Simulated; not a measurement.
# EuAl2Ge2

**The experiment.** The Crystallography Open Database holds a measured cell of trigonal EuAl2Ge2 (space group P-3m1) at 293 K (2000): a, c = 4.214, 7.320 Å, 22.51 Å³/atom.

Computed with an electronic-structure code (plane waves, PAW, 420 eV cutoff): PBE, scalar-relativistic, collinear spin, Γ-centred 8×8×4 mesh, 0.05 eV Gaussian smearing. The datasets are the program's generated set soft_2.

```xyz
5
Lattice="4.2578 0.0000 0.0000 -2.1289 3.6874 0.0000 0.0000 0.0000 7.1176" Properties=species:S:1:pos:R:3 pbc="T T T"
Eu    0.0000    0.0000    0.0000
Al    0.0000    2.4583    4.4971
Al    2.1289    1.2291    2.6206
Ge    0.0000    2.4583    1.8709
Ge    2.1289    1.2291    5.2467
```

The chain of runs began from a measured cell (COD), expanded in volume.

Magnetic state: ferromagnetic, site spin moments Eu 6.71 μB.

The cell above was scaled in volume, and shape and atoms were relaxed at each volume within its symmetry. Energies are counted from the cell above.

```json
{"V (Å³/atom)": "21.12", "ΔE (meV/atom)": "13.0", "P (GPa)": "3.6", "largest moment (μB)": "6.67"}
{"V (Å³/atom)": "21.46", "ΔE (meV/atom)": "6.6", "P (GPa)": "2.5", "largest moment (μB)": "6.68"}
{"V (Å³/atom)": "21.90", "ΔE (meV/atom)": "1.6", "P (GPa)": "1.2", "largest moment (μB)": "6.70"}
{"V (Å³/atom)": "22.35", "ΔE (meV/atom)": "0.0", "P (GPa)": "0.0", "largest moment (μB)": "6.71"}
{"V (Å³/atom)": "22.80", "ΔE (meV/atom)": "?", "P (GPa)": "?", "largest moment (μB)": "?"}
{"V (Å³/atom)": "23.24", "ΔE (meV/atom)": "5.9", "P (GPa)": "-2.0", "largest moment (μB)": "6.74"}
{"V (Å³/atom)": "23.91", "ΔE (meV/atom)": "17.2", "P (GPa)": "-3.3", "largest moment (μB)": "6.76"}
{"V (Å³/atom)": "24.59", "ΔE (meV/atom)": "33.3", "P (GPa)": "-4.4", "largest moment (μB)": "6.78"}
```

(1) Fill in the withheld row.

(2) What do the points give for the equilibrium volume, the bulk modulus and its pressure derivative (third-order Birch–Murnaghan)?

Answers:

(1) ΔE (meV/atom): 1.5, P (GPa): -1.1, largest moment (μB): 6.72.

(2) V0 = 22.34 Å³/atom, B0 = 56 GPa, B0′ = 4.3.

B0·V0 = 56.2 GPa × 22.34 Å³ = 7.84 eV/atom sets the scale: near the minimum ΔE ≈ ½ B0 V0 x², with x = V/V0 − 1, and a pressure of 0.6 GPa squeezes the volume by about 1 %. At the ends of the curve: x = −5.5 % predicts 11.7 meV/atom and the run gives 13.0; x = +10.0 % predicts 39.5 meV/atom and the run gives 33.3. The lopsidedness is anharmonic: atoms resist being pushed together more than being pulled apart.

The site moment grows with the volume while the cell's moment hardly changes: with less mixing between neighbours the spin density draws onto the magnetic atoms.

**Against experiment.** PBE gives 4.258, 7.118 Å and 22.35 Å³/atom, −0.7 % in volume (−0.2 % in length) from the database's cell. The axes miss by +1.0 %, −2.8 %, so errors cancel in the volume. PBE more often overestimates volumes; a smaller cell is partly the thermal expansion and zero-point motion that the static lattice lacks, roughly 1.0 to 2.4 % in volume at 293 K by Grüneisen's rule, γ·3k_BT/(B0·V0) with γ of 1 to 2.5.

Without a U the 4f levels of Eu lie too near the Fermi level, so their share of the states there, and what hangs on it, is overstated. Scalar-relativistic only: spin–orbit splittings of the heavy atoms' levels are missing. The run wasn't fully tested for a lower electronic state. Site moments are of spin, integrated over atomic spheres. The run is a metal.

Run times: 8 of the runs behind this (inputs of 5 atoms) needed 16 to 35 s of wall time each (median 23 s), on 4 threads of Arm Neoverse V2. Launch command: `dft run input.yaml --threads 4 --pin off --max-ram 7168MiB --backend cpu --events-out ev --progress --plain --runs-dir out`. The hosts were shared, and the program was a development build.
